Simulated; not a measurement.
From input file to script: HBr, space group Cmc2_1.

```yaml
crystal:
  lattice:
    - [3.06, -2.72, 0.0]
    - [3.06, 2.72, 0.0]
    - [0.0, 0.0, 5.614]
  atoms:
    - { symbol: H, position: [0.925, 0.075, 0.179] }
    - { symbol: H, position: [0.075, 0.925, 0.679] }
    - { symbol: Br, position: [0.75, 0.25, 0.0] }
    - { symbol: Br, position: [0.25, 0.75, 0.5] }
kpoints:
  mp_grid: { kspacing: 0.4 }
hamiltonian:
  xc: r2scan
scf:
  occupations: { method: fixed }
basis:
  ecutwfc: "560 eV"
output:
  forces: true
```

Launched from the shell:
```console
$ dft run input.yaml --threads 1 --pin off --max-ram 3072MiB --backend cpu --events-out ev --progress --plain --runs-dir out
Engine: dft, aarch64-unknown-linux-gnu
Pseudopotentials: kind: paw
Pseudopotential: H, paw, valence charge 1, recommended cutoff 500 eV (meta_gga), H.paw
Pseudopotential: Br, paw, valence charge 7, recommended cutoff 500 eV (meta_gga), Br.paw
Functional definition: r2SCAN
  parameter k0 = 0.174
  parameter k1 = 0.065
  parameter a1 = 4.9479
  exchange = r2scan_x(k0 = k0, k1 = k1, a1 = a1)
  correlation = r2scan_c
Crystal: 4 atoms, lattice volume = 93.453 Å³
Basis set: ecut = 560 eV, 2805 PW (Γ), exchange–correlation on 128×128×180 points (64 copies of the dense FFT grid, shifted against one another)
Bands: 12, of which v1, the nominal top of the filled ones, is band 8 counted from 1 (7 counted from 0)
Symmetry: 4 space group operations
Space group: Cmc21 (ITA 36), of the structure as read, at distance tolerance 4.5e-5 Å
k-points: 14 of 48 (time reversal used)
Non-local potential: H, projectors of the file, l = 0: 2, l = 1: 1
Non-local potential: Br, projectors of the file, l = 0: 2, l = 1: 2, l = 2: 2
PAW form: soft (Blöchl's): semilocal exchange-correlation on the pseudo side does not see the compensation charge
PAW frozen core: Br, regenerated for the run's functional (the file was generated under x = pbe(κ = 0.804, μ = 0.2195149727645171), c = pbe(β = 0.06672455060314922))
PAW one-centre angular grid: H, 302 points (default); XC on 160 Gauss nodes
PAW one-centre angular grid: Br, 302 points (default); XC on 160 Gauss nodes
Initial density: superposition of atomic densities (neutral atoms: chi_scale 0, normalization atom), corrected by the library's trained network
Initial wavefunctions: pseudopotential atomic-orbital guess
Functional: x = r2scan, c = r2scan; τ floored in thin density (d = 2e-4 eV/Å³)
SCF iter   1: F=—  HF=-5618.650277 eV  |F-HF|=—  |Δ(HF+E_count)|=         —  Δρ=2.10e-3  dr2=3.95e-3  dr2_τ=3.15e-2  ethr=1.77e-3  ⟨swp⟩=5.6  Hψ=974  notcnv=0  defer=28
preconditioner: auto → none  [insulator: Δε(μ)=5.407 eV  Ē_g=13.181 eV  n_scr=14 (ndim 8)  ℏωp=15.4 eV  f_vac=0.035  ε∞_Penn≈2.4]
SCF iter   2: F=—  HF=-5618.618617 eV  |F-HF|=—  |Δ(HF+E_count)|=   3.17e-2  Δρ=9.35e-4  dr2=3.50e-4  dr2_τ=7.05e-5  ethr=2.47e-5  ⟨swp⟩=3.0  Hψ=460  notcnv=0  defer=28
SCF iter   3: F=—  HF=-5618.618821 eV  |F-HF|=—  |Δ(HF+E_count)|=   2.04e-4  Δρ=4.05e-4  dr2=5.69e-5  dr2_τ=9.78e-6  ethr=2.19e-6  ⟨swp⟩=2.2  Hψ=284  notcnv=0  defer=28
SCF iter   4: F=—  HF=-5618.618897 eV  |F-HF|=—  |Δ(HF+E_count)|=   7.59e-5  Δρ=6.25e-5  dr2=1.30e-6  dr2_τ=2.53e-7  ethr=3.56e-7  ⟨swp⟩=2.0  Hψ=294  notcnv=0  defer=28
iter 5 did not close the SCF: its close was put off for the readings that it lacked (scf_convergence_deferred on its scf_iter line)
SCF iter   5: F=-5618.618900 eV  HF=-5618.618900 eV  |F-HF|=3.62e-8  |Δ(HF+E_count)|=   2.86e-6  Δρ=6.90e-6  dr2=1.88e-8  dr2_τ=2.57e-9  ethr=8.11e-9  ⟨swp⟩=2.0  Hψ=279  notcnv=0  defer=28
SCF iter   6: F=-5618.618900 eV  HF=-5618.618900 eV  |F-HF|=3.18e-10  |Δ(HF+E_count)|=   3.85e-8  Δρ=9.25e-7  dr2=5.53e-10  dr2_τ=9.01e-11  ethr=1.17e-10  ⟨swp⟩=3.0  Hψ=700  notcnv=0
SCF 1 converged in 6 iterations: F = -5618.618900 eV  dr2 = 5.53e-10
  greatest PAW one-centre occupation: 0.914 electrons in one spin orbital (limit 2), on the Br atom at site 3 (counted from 0), in its partial waves of l = 0
SCF converged after 6 iterations
Free energy (F): -5618.618900 eV
Harris-Foulkes:  -5618.618900 eV  (|F-HF|=3.18e-10)
Internal energy: -5618.618900 eV  (E = F + TS)
E sigma→0 (E₀):  -5618.618900 eV
Fermi energy:    -0.990098 eV
--- Per-component energies (eV) ---
  E_band       = -99.045895
  E_kinetic    = 293.179455
  E_local      = -570.124587  (includes V_loc(G=0)·N_el)
  E_nonlocal   = 144.003864
  E_hartree    = 148.246262
  E_xc         = -518.142312
  E_vxc        = -253.189725  (∫ρ·V_xc dr)
  E_paw        = -4541.670466  (= ΣΔE_a)
  E_vpaw       = -22.850665  (= ΣTr[D̂ρ^β])
  E_aug_tail   = -0.000274  (compensation charges beyond the density's cutoff)
  E_vtau       = 13.443279  (kinetic-family band-sum trace: ∫τ·v_τ [+ j·A + Jᵃ·Aᵃ] dr)
  E_ewald      = -573.794454
  E_core_change = -0.316387  (= ΣΔE_core)
  E_smearing   = -0.000000  (= −TS)
  E_closure    = 0.000000  (closes the sum)
  Σ components = -5618.618900   (vs F -5618.618900, Δ=0.00e0)
--- Forces (eV/Å), atoms counted from 1 ---
  atom   1  H      0.00000000    -0.95520404     0.99375915
  atom   2  H      0.00000000     0.95520404     0.99375915
  atom   3  Br     0.00000000     1.00441361    -0.99375534
  atom   4  Br     0.00000000    -1.00441361    -0.99375534
  max |Σ_I F_I| component: 7.63e-6 eV/Å
```

`deck.py`
```python
'''HBr from an input typed as a mapping.'''

import json
import warnings

import dft as az

warnings.simplefilter('ignore', az.DeckWarning)

config = {
    'crystal': {
        'lattice': [[3.06, -2.72, 0.0], [3.06, 2.72, 0.0], [0.0, 0.0, 5.614]],
        'atoms': [
            {'symbol': 'H', 'position': [0.925, 0.075, 0.179]},
            {'symbol': 'H', 'position': [0.075, 0.925, 0.679]},
            {'symbol': 'Br', 'position': [0.75, 0.25, 0.0]},
            {'symbol': 'Br', 'position': [0.25, 0.75, 0.5]},
        ],
    },
    'kpoints': {'mp_grid': {'kspacing': 0.4}},
    'hamiltonian': {'xc': 'r2scan'},
    'scf': {'occupations': {'method': 'fixed'}},
    'basis': {'ecutwfc': '560 eV'},
    'output': {'forces': True},
}

out = az.Session.from_dict(config).plan(threads=1).execute()
rep = out.report

for key in ('converged', 'n_iterations', 'n_electrons', 'n_kpoints', 'n_pw', 'n_symmetry_ops', 'free_energy_ev', 'fermi_energy_ev'):
    print(f'{key:18s} {rep[key]}')

# forces in eV per angstrom
print('forces (eV/A)')
for site, force in zip(out.lattice.sites, rep['forces_ev_ang']):
    print(f'  {site.symbol:2s} {force[0]:9.4f} {force[1]:9.4f} {force[2]:9.4f}')

keep = ['free_energy_ev', 'energy_sigma0_ev', 'fermi_energy_ev', 'n_iterations', 'converged', 'magnetization_mub', 'n_kpoints']
with open('hbr.json', 'w') as handle:
    json.dump({key: rep[key] for key in keep}, handle, indent=1)
```

```console
$ python deck.py
converged          True
n_iterations       6
n_electrons        16.0
n_kpoints          14
n_pw               2805
n_symmetry_ops     4
free_energy_ev     -5618.6188997255795
fermi_energy_ev    -0.9900981710287796
forces (eV/A)
  H     0.0000   -0.9552    0.9938
  H     0.0000    0.9552    0.9938
  Br    0.0000    1.0044   -0.9938
  Br    0.0000   -1.0044   -0.9938
```

Notes:
- Absolute energies stand on the zero of these potentials, so only differences at equal settings mean something. A total without «per atom» is that of the cell as typed.
- With fixed filling the reported Fermi level is the top filled level among the k-points of the SCF.
- The zero of the levels is a convention of the potentials, so an absolute Fermi energy is no work function.
- The structure is a deposited one; some such entries were measured under pressure or heat, so a shift against it needn't be the functional's error alone.
- Wall time of the script: 9.5 s on 1 thread of Arm Neoverse N1 (shared host), peak memory 0.53 GiB.

(Lines on the test bed's own set-up are left out of the output.)
